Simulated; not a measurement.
## One structure, 4 elements: GaN, GaP, GaAs, GaSb

Plane-wave DFT with scalar-relativistic PAW potentials, cutoff 420 eV, Γ-centred meshes chosen by cell and gap, Gaussian smearing with energies taken to zero width. Every cell was relaxed (cell and atoms) in a run of its own, within the symmetry of its start. Functional: LDA.

All members share space group F-43m and the same sites; only the element on one set of sites changes (N, P, As, Sb). Members needn't be the stable form of their composition. Energies over the elements, where given, are against the elements' standard states in the same functional (H₂, N₂, O₂ and halogens uncorrected, Hg as a solid). The first member:

Space group F-43m (No. 216). a = 4.455 Å, b = 4.455 Å, c = 4.455 Å, α = 90.00°, β = 90.00°, γ = 90.00°
```
atom site symmetry x y z
  Ga    4a      -43m  0.0000  0.0000  0.0000
   N    4d      -43m  0.2500  0.2500  0.7500
```

```csv
compound,V (Å³/atom),a (Å),gap on mesh (eV),energy over elements (eV/atom)
GaN,11.06,4.455,1.96,-0.763
GaAs,21.99,5.603,0.49,-0.323
GaSb,27.66,6.049,0.00,-0.127
```

Question: Predict the member with P.

Answer: V (Å³/atom) 19.59, a (Å) 5.391, gap on mesh (eV) 1.43, energy over elements (eV/atom) -0.413. Interpolating linearly in period between N and As would give 16.52 Å³/atom (15.6 % too small) and a gap of 1.22 eV, with -0.543 eV/atom over the elements. Over the whole series the volume grows at each step down the group; a gap opens only for N, P, As (gaps under about 0.1 eV aren't resolved; a zero can be real, or an error of the semilocal functional, which closes small gaps); binding against the elements weakens. Less electronegative, larger anions gain less from charge transfer and lattice energy, in line with the weaker binding.

Spin-orbit coupling is left out, which matters for the bands of heavy elements.

Time and hardware: 9 timed runs behind this (inputs of 2 to 4 atoms) took 0.66 to 46 s of wall time each (median 6.3 s), on 1 to 4 threads of various AMD EPYC, Arm Neoverse and Intel Xeon processors (where recorded). Some hosts were shared, so the times are rough. The program was a development build.
